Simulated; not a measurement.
## What DFT gives for GaBO₃

```yaml
crystal:
  lattice:
    - [2.31928, 1.33903, 4.80066]
    - [-2.31928, 1.33903, 4.80066]
    - [0.00000, -2.67807, 4.80066]
  atoms:
    - { symbol: Ga, position: [0.00000, 0.00000, 0.00000] }
    - { symbol: Ga, position: [0.50000, 0.50000, 0.50000] }
    - { symbol: B, position: [0.25000, 0.25000, 0.25000] }
    - { symbol: B, position: [0.75000, 0.75000, 0.75000] }
    - { symbol: O, position: [0.55201, 0.25000, 0.94799] }
    - { symbol: O, position: [0.94799, 0.55201, 0.25000] }
    - { symbol: O, position: [0.25000, 0.94799, 0.55201] }
    - { symbol: O, position: [0.44799, 0.75000, 0.05201] }
    - { symbol: O, position: [0.05201, 0.44799, 0.75000] }
    - { symbol: O, position: [0.75000, 0.05201, 0.44799] }
```

Single point with r2SCAN, no spin polarisation. Cutoff 500 eV, PAW datasets, 7×7×7 Γ-centred k mesh, fermi-dirac filling (width 0.1 eV).

- Charges: Bader charges in e: Ga +2.06, B +2.42, O -1.49. In the mean B gives up most and O takes most.
- Electronic structure: The gap is 4.50 eV, direct at the points sampled. A semilocal functional usually gives too small a gap.
- Forces: The largest is on O7 (and as large on other atoms): 0.72 eV/Å, components (-0.36, 0.63, 0.00). It makes 0° with the line to a nearest neighbour, B3 at 1.40 Å, pointing towards it.
- Stress: The pressure is -10.6 GPa (compression positive), so with the atoms held at these fractions the cell would first shrink. The principal stresses -12.9, -12.9, -6.0 GPa differ, so its shape would change too.
- Band edges: Within 0.7 eV of the edges, the states project mainly on O p (96 %) below the gap and on Ga s (50 %) and O s (26 %) above it.

Origin: a database entry at a rescaled volume. Caveats: atoms or cell far from equilibrium.

Cost: the run behind this (10 atoms in its input) took 2 min (wall time) on one thread (processor not recorded). The program was a development build.
